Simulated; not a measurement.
Runs of the program on CdSe. The structure is cubic, space group F-43m (No. 216). Conventional cell: a = 6.141 Å, b = 6.141 Å, c = 6.141 Å, α = 90.00°, β = 90.00°, γ = 90.00°. Cd (site symmetry -43m) has 4 Se at 2.66 Å as nearest neighbours. Se (site symmetry -43m) is surrounded by 4 Cd at 2.66 Å. Measurements of this composition are mostly on another form, of space group No. 186.

| task | level | spin | cell | cutoff (eV) | gap on the mesh (eV) | pressure (GPa) | V0 of scaled cells (Å³/atom) | relaxed volume (Å³/atom) | B0 (GPa) |
| --- | --- | --- | --- | --- | --- | --- | --- | --- | --- |
| single point | PBE | off | as given | 300 | 0.55 | (a) | - | - | - |
| relaxation of cell and atoms | exchange-only PBE | off | relaxed | 420 | - | 0.0 | - | 35.25 | - |
| equation of state | r2SCAN | off | as given | 500 | - | - | 28.84 | - | 52 |
| equation of state | PBEsol | SOC, no magnetisation | as given | 420 | - | - | 28.10 | - | 52 |
| relaxation of cell and atoms | LDA | off | relaxed | 420 | 0.40 | 0.0 | - | (b) | - |

Alike in all rows: potentials or basis built-in PAW; k mesh 8 × 8 × 8; smearing fermi-dirac 0.05 eV.

Task: Estimate the missing entries.

Result: (a) 1.4; (b) 27.11.

Caveats: the plane-wave basis is chosen anew once the cell has moved, so the energies of steps on either side of that aren't comparable (some runs); the PAW data sets come from PBE, with cores solved anew for the run's functional, which leaves a small shift of forces and pressure (some runs); the pressure holds a Pulay correction of +4.9 GPa for the finite cutoff (some runs); the cutoff lies under the one recommended for these potentials (some runs); the volume moved by over 15 % (some runs); the PAW data sets were made with another functional, which shifts forces and pressure a little (some runs).

A k mesh can miss the band edges, and rows without SOC leave out spin-orbit coupling on Cd, Se.

Cost: 5 timed runs behind this (inputs of 2 atoms) took 1.1 to 75 s of wall time each (median 7.9 s), on 2 threads of Arm Neoverse V1. Of these: PBE single point, 1.1 s; LDA cell relaxation, 6.3 s; r2SCAN equation of state, 34 s; PBEsol equation of state with spin-orbit coupling, 75 s. The times give a sense of scale, and aren't a controlled comparison. The hosts were shared, and the program was a development build.
